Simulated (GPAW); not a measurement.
**HoHg in GPAW: convergence with plane-wave cutoff (eV)**

The system is HoHg.

```
Hg Ho
1.0
     3.64600    0.00000    0.00000
     0.00000    3.64600    0.00000
     0.00000    0.00000    3.64600
Hg Ho
1 1
Cartesian
  0.0000 0.0000 0.0000
  1.8230 1.8230 1.8230
```

* Program: GPAW 26.7.0
* Task: convergence study
* Functional: PBE
* Potentials or basis: GPAW PAW data sets (gpaw-data 1.2.1)
* Cutoff: 300 eV
* Basis: pw
* k mesh: 6 × 6 × 6
* Occupations: fermi-dirac, width 0.05 eV
* Spin: collinear spin, ferromagnetic start
* Starting moments: [0.0, 4.0] μB

These are the settings of the first run; the series varies plane-wave cutoff (eV), with any setting tied to it.

Hardware: 1 thread of Arm Neoverse V1, with other jobs on the host.

The values tried are 300, 350, 400, 500, 600, 700, 800, 1000, 1200, loosest first. From which on does the pressure stay within 0.1 GPa of the tightest run that finished?

From 800 on.

```tsv
plane-wave cutoff (eV)	energy less the tightest run, at zero smearing (meV/atom)	pressure (GPa)	largest site moment (μB)	SCF cycles	CPU time (s)	peak memory (GiB)
300	461.41	-2.05	3.47	16	31	0.16
350	234.59	1.01	3.46	16	31	0.16
400	108.79	3.12	3.46	16	47	0.17
500	22.70	5.86	3.46	16	47	0.19
600	16.29	6.19	3.46	16	74	0.2
700	8.01	6.07	3.46	16	87	0.23
800	3.03	6.28	3.46	16	93	0.24
1000	1.46	6.27	3.46	16	130	0.28
1200	0.00	6.33	3.46	16	170	0.34
```

Against the tightest run, the largest site moment stays within 0.02 μB from 300 on. Not settled before the last step: the energy (to 1 meV/atom). The tightest run that finished is the yardstick and may itself not be fully converged.

Caveat, for the tightest run too: one-centre terms of the f shell are cut off; the magnetic or orbital state may not be the lowest. The run has no spin-orbit coupling, so splittings on Hg, Ho are missing.
